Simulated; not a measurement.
Hf: the effect of functional

Hf:

```
Hf
1.0
     3.19670    0.00000    0.00000
    -1.59835    2.76842    0.00000
     0.00000    0.00000    5.05780
Hf
2
Direct
  0.66667 0.33333 0.75000
  0.33333 0.66667 0.25000
```

Alike in all runs:

* Program: an electronic-structure code
* Task: band structure
* Potentials or basis: all-electron LAPW, scalar-relativistic
* Cutoff: 213 eV (chosen from the basis error)
* Basis error allowed: 0.001 eV/atom
* k mesh: 10 × 10 × 5
* Occupations: fermi-dirac, width 0.05 eV
* Spin: no spin polarisation

```csv
functional,pressure (GPa)
PBEsol,?
LDA,-7.8
r2SCAN,-0.3
```

Task: What does the run with functional PBEsol give?

Result: Pressure -3.9 GPa.

Runs at the PBE level aren't shown here.

Run times: 3 timed runs behind this (inputs of 2 atoms) took 28 to 32 s of wall time each, on one thread of Arm Neoverse V1. The hosts were shared, so the times are rough. The program was a development build.
